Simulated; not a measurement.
**Point defect: Zn on a Sn site in SnS2**

These are results of DFT PBE, scalar-relativistic, plane waves, PAW, not measurements. Run with 420 eV cutoff, 2×2×2 k-mesh, shifted by half a step, Gaussian smearing of 0.01 eV, collinear spin in charge -1 alone.

Host crystal, relaxed:

```
Sn S
1.0
     3.70312    0.00000    0.00000
    -1.85156    3.20700    0.00000
     0.00000    0.00000    6.82768
Sn S
1 2
Direct
  0.00000 0.00000 0.00000
  0.33333 0.66667 0.21645
  0.66667 0.33333 0.78355
```

Supercell of 48 atoms, rows in host cell vectors: 3 2 1; -1 2 -1; -3 -2 1. Atoms relax at the host's cell, keeping the symmetry that the supercell leaves at the site. The cell is small, so energies carry finite-size errors of tenths of an eV. The host's Kohn–Sham gap is 1.53 eV. Atoms are taken from and returned to the elements' standard states. Charged cells are corrected for image charges with the computed static dielectric tensor (mean 12.3) and aligned with the host's potential at far atoms (alignment terms reach 0.32 eV). No band-filling term is added, and the Fermi level counts from the host's valence band top.

Defect: Zn on a Sn site at (0.000, 0.000, 0.000) of the host cell.

Problem. What is the formation energy of the neutral defect?

Solution. 2.27 eV.

Problem. Does the neutral defect carry a moment, and how do its surroundings relax?

Solution. The neutral run had no spin polarisation, so a moment wasn't tested. The nearest neighbours before are 6 S at 2.60 Å; after relaxation the atoms near the site are 2 S at 2.54 Å, 4 S at 2.55 Å; the largest move is 0.06 Å.

Problem. Charges 0, -1, -2 were computed. Which is stable where in the gap?

Solution. Among the charges computed the stable one is 0 at the valence band top, changing to -1 at 0.39 eV, changing to -2 at 1.03 eV. In charge 0, -1 the cell has partly filled bands: a level of the defect may be part filled, the carrier may sit in the host's bands, or levels may cross between the k points, so transitions that involve it are doubtful. Levels between neighbouring charges: (0/-1) 0.39 eV, (-1/-2) 1.03 eV.

Time and hardware: 7 of the runs behind this (inputs of 2 to 48 atoms) needed 6.6 s to 9.2 min of wall time each (median 53 s), on 1 to 10 threads of Arm Neoverse V1 or Intel Xeon Platinum 8259CL (Skylake/Cascade Lake), where recorded. Of these: PBE single point, 53 s on 4 threads; PBE relaxation (3 runs), 3.1 to 9.2 min each on 4 threads. Launch command of the longest: `dft run input.yaml --threads 4 --pin off --max-ram 6144MiB --backend cpu --events-out ev --progress --plain --runs-dir out`. Each time covers all that its run computed. Some machines were shared with other jobs. The program was a development build.
